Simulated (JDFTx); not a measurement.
# MnO (Fm-3m) in JDFTx: settings compared, part 2 of 2

JDFTx 1.7.0 (patched build). The steps go on from the part before.

## (5) Equation of state, LDA, collinear spin, ferromagnetic start, 11.00 Å³/atom

Contents of MnO.in:

```
lattice \
    0.0000000000     2.2239077028     2.2239077028 \
    2.2239077028     0.0000000000     2.2239077028 \
    2.2239077028     2.2239077028     0.0000000000
latt-scale 1.889726124626 1.889726124626 1.889726124626
coords-type Lattice
ion Mn     0.0000000000     0.0000000000     0.0000000000 1
ion O      0.5000000000     0.5000000000     0.5000000000 1

ion-species pseudo/Mn.upf
ion-species pseudo/O.upf
elec-cutoff 48 384
elec-ex-corr lda-PW
kpoint-folding 10 10 10
elec-smearing Fermi 0.0018374661
elec-n-bands 19
spintype z-spin
initial-magnetic-moments Mn 4
elec-initial-magnetization 4 no
electronic-SCF nIterations 100 energyDiffThreshold 1e-09
electronic-minimize nIterations 30 energyDiffThreshold 1e-7
forces-output-coords Cartesian

dump-name run.$VAR
dump End Ecomponents EigStats BandEigs Kpoints Forces Stress
```

Command:

```sh
jdftx -c 1 -i MnO.in -o MnO.out
```

Results (log left out):

| Property | Result |
| --- | --- |
| Free energy | -3264.9248 eV |
| Pressure | -16.0 GPa |
| Band gap on the k mesh | none (metal or under the smearing width) |
| Net moment | 4.65 μB per cell |
| Absolute moment | 4.65 μB per cell |
| Site moments | Mn +4.38; O +0.26 μB |
| Loewdin charges | Mn +1.11; O -0.99 e |

Caveat: a cell with one magnetic atom can't hold antiferromagnetic order, which such compounds often take; semilocal functionals often make such compounds metallic where correlation or magnetic order opens a gap, which also shifts bond lengths.

## (6) Equation of state, LDA, collinear spin, ferromagnetic start, 11.22 Å³/atom (volume scaled by 1.02)

MnO.in: that of step 5 with these lines changed.

```diff
@@ -1,5 +1,5 @@
 lattice \
-    0.0000000000     2.2239077028     2.2239077028 \
-    2.2239077028     0.0000000000     2.2239077028 \
-    2.2239077028     2.2239077028     0.0000000000
+    0.0000000000     2.2386359976     2.2386359976 \
+    2.2386359976     0.0000000000     2.2386359976 \
+    2.2386359976     2.2386359976     0.0000000000
 latt-scale 1.889726124626 1.889726124626 1.889726124626
```

Potentials or basis: PseudoDojo-SR-LDA-0.4.1-standard with smoothed tails.

Command:

```sh
jdftx -c 1 -i MnO.in -o MnO.out
```

The run converged. Its results:

```
Free energy            : -3264.8796 eV
Pressure               : -17.0 GPa
Band gap on the k mesh : none (metal or under the smearing width)
Net moment             : 4.73 μB per cell
Absolute moment        : 4.73 μB per cell
Site moments           : Mn +4.45; O +0.27 μB
Loewdin charges        : Mn +1.13; O -1.00 e
```

Caveat: a cell with one magnetic atom can't hold antiferromagnetic order, which such compounds often take; semilocal functionals often make such compounds metallic where correlation or magnetic order opens a gap, which also shifts bond lengths.

## (7) Equation of state, LDA, collinear spin, ferromagnetic start, 11.44 Å³/atom (volume scaled by 1.04)

MnO.in: that of step 6 with these lines changed.

```diff
@@ -1,5 +1,5 @@
 lattice \
-    0.0000000000     2.2386359976     2.2386359976 \
-    2.2386359976     0.0000000000     2.2386359976 \
-    2.2386359976     2.2386359976     0.0000000000
+    0.0000000000     2.2531730023     2.2531730023 \
+    2.2531730023     0.0000000000     2.2531730023 \
+    2.2531730023     2.2531730023     0.0000000000
 latt-scale 1.889726124626 1.889726124626 1.889726124626
```

Command:

```sh
jdftx -c 1 -i MnO.in -o MnO.out
```

Results (log left out):

```
Free energy            : -3264.8315 eV
Pressure               : -18.2 GPa
Band gap on the k mesh : none (metal or under the smearing width)
Net moment             : 4.78 μB per cell
Absolute moment        : 4.78 μB per cell
Site moments           : Mn +4.50; O +0.27 μB
Loewdin charges        : Mn +1.14; O -1.01 e
```

Caveat: a cell with one magnetic atom can't hold antiferromagnetic order, which such compounds often take; semilocal functionals often make such compounds metallic where correlation or magnetic order opens a gap, which also shifts bond lengths.

## (8) Equation of state, LDA, collinear spin, ferromagnetic start, 11.66 Å³/atom (volume scaled by 1.06)

MnO.in: that of step 7 with these lines changed.

```diff
@@ -1,5 +1,5 @@
 lattice \
-    0.0000000000     2.2531730023     2.2531730023 \
-    2.2531730023     0.0000000000     2.2531730023 \
-    2.2531730023     2.2531730023     0.0000000000
+    0.0000000000     2.2675248097     2.2675248097 \
+    2.2675248097     0.0000000000     2.2675248097 \
+    2.2675248097     2.2675248097     0.0000000000
 latt-scale 1.889726124626 1.889726124626 1.889726124626
```

Command:

```sh
jdftx -c 1 -i MnO.in -o MnO.out
```

It converged, with:

```
Free energy            : -3264.7795 eV
Pressure               : -19.7 GPa
Band gap on the k mesh : none (metal or under the smearing width)
Net moment             : 4.81 μB per cell
Absolute moment        : 4.81 μB per cell
Site moments           : Mn +4.52; O +0.27 μB
Loewdin charges        : Mn +1.14; O -1.01 e
```

Caveat: a cell with one magnetic atom can't hold antiferromagnetic order, which such compounds often take; semilocal functionals often make such compounds metallic where correlation or magnetic order opens a gap, which also shifts bond lengths.

## (9) Equation of state, PBEsol, collinear spin, ferromagnetic start, 10.34 Å³/atom (volume scaled by 0.94)

MnO.in: that of step 8 with these lines changed.

```diff
@@ -1,6 +1,2 @@
-lattice \
-    0.0000000000     2.2675248097     2.2675248097 \
-    2.2675248097     0.0000000000     2.2675248097 \
-    2.2675248097     2.2675248097     0.0000000000
-latt-scale 1.889726124626 1.889726124626 1.889726124626
+lattice Face-Centered Cubic 8.2335710904
 coords-type Lattice
@@ -12,3 +8,3 @@
 elec-cutoff 48 384
-elec-ex-corr lda-PW
+elec-ex-corr gga-PBEsol
 kpoint-folding 10 10 10
```

Potentials or basis: PseudoDojo-SR-PBEsol-0.4.1-standard with smoothed tails.

Command:

```sh
jdftx -c 1 -i MnO.in -o MnO.out
```

It converged, with:

```
Free energy            : -3261.1096 eV
Pressure               : -0.9 GPa
Band gap on the k mesh : none (metal or under the smearing width)
Net moment             : 4.61 μB per cell
Absolute moment        : 4.61 μB per cell
Site moments           : Mn +4.34; O +0.25 μB
Loewdin charges        : Mn +1.11; O -0.99 e
```

Caveat: a cell with one magnetic atom can't hold antiferromagnetic order, which such compounds often take; semilocal functionals often make such compounds metallic where correlation or magnetic order opens a gap, which also shifts bond lengths.

## (10) Equation of state, PBEsol, collinear spin, ferromagnetic start, 10.56 Å³/atom (volume scaled by 0.96)

MnO.in: that of step 9 with these lines changed.

```diff
@@ -1,2 +1,2 @@
-lattice Face-Centered Cubic 8.2335710904
+lattice Face-Centered Cubic 8.2915558958
 coords-type Lattice
```

Command:

```sh
jdftx -c 1 -i MnO.in -o MnO.out
```

It converged, with:

- Free energy: -3261.1044 eV
- Pressure: -2.8 GPa
- Band gap on the k mesh: none (metal or under the smearing width)
- Net moment: 4.69 μB per cell
- Absolute moment: 4.69 μB per cell
- Site moments: Mn +4.41; O +0.26 μB
- Loewdin charges: Mn +1.13; O -1.00 e

Caveat: a cell with one magnetic atom can't hold antiferromagnetic order, which such compounds often take; semilocal functionals often make such compounds metallic where correlation or magnetic order opens a gap, which also shifts bond lengths.

## (11) Equation of state, PBEsol, collinear spin, ferromagnetic start, 10.78 Å³/atom (volume scaled by 0.98)

MnO.in: that of step 10 with these lines changed.

```diff
@@ -1,2 +1,2 @@
-lattice Face-Centered Cubic 8.2915558958
+lattice Face-Centered Cubic 8.3487408471
 coords-type Lattice
```

Command:

```sh
jdftx -c 1 -i MnO.in -o MnO.out
```

The run converged. Its results:

- Free energy: -3261.0948 eV
- Pressure: -4.4 GPa
- Band gap on the k mesh: none (metal or under the smearing width)
- Net moment: 4.77 μB per cell
- Absolute moment: 4.77 μB per cell
- Site moments: Mn +4.49; O +0.27 μB
- Loewdin charges: Mn +1.14; O -1.02 e

Caveat: a cell with one magnetic atom can't hold antiferromagnetic order, which such compounds often take; semilocal functionals often make such compounds metallic where correlation or magnetic order opens a gap, which also shifts bond lengths.

## (12) Equation of state, PBEsol, collinear spin, ferromagnetic start, 11.00 Å³/atom

MnO.in: that of step 11 with these lines changed.

```diff
@@ -1,2 +1,2 @@
-lattice Face-Centered Cubic 8.3487408471
+lattice Face-Centered Cubic 8.4051529695
 coords-type Lattice
```

Potentials or basis: PseudoDojo-SR-PBEsol-0.4.1-standard with smoothed tails.

Command:

```sh
jdftx -c 1 -i MnO.in -o MnO.out
```

It converged, with:

```
Free energy            : -3261.0796 eV
Pressure               : -6.8 GPa
Band gap on the k mesh : none (metal or under the smearing width)
Net moment             : 4.80 μB per cell
Absolute moment        : 4.80 μB per cell
Site moments           : Mn +4.52; O +0.27 μB
Loewdin charges        : Mn +1.15; O -1.02 e
```

Caveat: a cell with one magnetic atom can't hold antiferromagnetic order, which such compounds often take; semilocal functionals often make such compounds metallic where correlation or magnetic order opens a gap, which also shifts bond lengths.

## (13) Equation of state, PBEsol, collinear spin, ferromagnetic start, 11.22 Å³/atom (volume scaled by 1.02)

MnO.in: that of step 12 with these lines changed.

```diff
@@ -1,2 +1,2 @@
-lattice Face-Centered Cubic 8.4051529695
+lattice Face-Centered Cubic 8.4608178564
 coords-type Lattice
```

Command:

```sh
jdftx -c 1 -i MnO.in -o MnO.out
```

Results (log left out):

```
Free energy            : -3261.0576 eV
Pressure               : -9.1 GPa
Band gap on the k mesh : none (metal or under the smearing width)
Net moment             : 4.82 μB per cell
Absolute moment        : 4.82 μB per cell
Site moments           : Mn +4.54; O +0.26 μB
Loewdin charges        : Mn +1.15; O -1.03 e
```

Caveat: a cell with one magnetic atom can't hold antiferromagnetic order, which such compounds often take; semilocal functionals often make such compounds metallic where correlation or magnetic order opens a gap, which also shifts bond lengths.

## (14) Equation of state, PBEsol, collinear spin, ferromagnetic start, 11.44 Å³/atom (volume scaled by 1.04)

MnO.in: that of step 13 with these lines changed.

```diff
@@ -1,2 +1,2 @@
-lattice Face-Centered Cubic 8.4608178564
+lattice Face-Centered Cubic 8.5157597715
 coords-type Lattice
```

Command:

```sh
jdftx -c 1 -i MnO.in -o MnO.out
```

The run converged. Its results:

```
Free energy            : -3261.0303 eV
Pressure               : -10.8 GPa
Band gap on the k mesh : none (metal or under the smearing width)
Net moment             : 4.86 μB per cell
Absolute moment        : 4.86 μB per cell
Site moments           : Mn +4.58; O +0.26 μB
Loewdin charges        : Mn +1.16; O -1.03 e
```

Caveat: a cell with one magnetic atom can't hold antiferromagnetic order, which such compounds often take; semilocal functionals often make such compounds metallic where correlation or magnetic order opens a gap, which also shifts bond lengths.

## (15) Equation of state, PBEsol, collinear spin, ferromagnetic start, 11.66 Å³/atom (volume scaled by 1.06)

MnO.in: that of step 14 with these lines changed.

```diff
@@ -1,2 +1,2 @@
-lattice Face-Centered Cubic 8.5157597715
+lattice Face-Centered Cubic 8.5700017423
 coords-type Lattice
```

Potentials or basis: PseudoDojo-SR-PBEsol-0.4.1-standard with smoothed tails.

Command:

```sh
jdftx -c 1 -i MnO.in -o MnO.out
```

The run converged. Its results:

```
Free energy            : -3260.9989 eV
Pressure               : -12.2 GPa
Band gap on the k mesh : none (metal or under the smearing width)
Net moment             : 4.91 μB per cell
Absolute moment        : 4.91 μB per cell
Site moments           : Mn +4.62; O +0.27 μB
Loewdin charges        : Mn +1.17; O -1.04 e
```

Caveat: a cell with one magnetic atom can't hold antiferromagnetic order, which such compounds often take; semilocal functionals often make such compounds metallic where correlation or magnetic order opens a gap, which also shifts bond lengths.

## (16) Equation of state, PBEsol, collinear spin, ferromagnetic start

This step only gathers the single runs of the series.

What came out:

```
Equilibrium volume : 10.27 Å³/atom (rough: see the caveat)
Bulk modulus       : 94 GPa (rough)
```

Energy against volume, from the lowest point:
```csv
volume (Å³/atom),energy (meV/atom)
10.339,0.00
10.559,2.58
10.779,7.40
10.999,15.02
11.219,25.97
11.439,39.63
11.659,55.35
```

Caveat: the minimum lies near or beyond the end of the volumes run; the fit is doubtful: noisy points or a state that changes with volume.
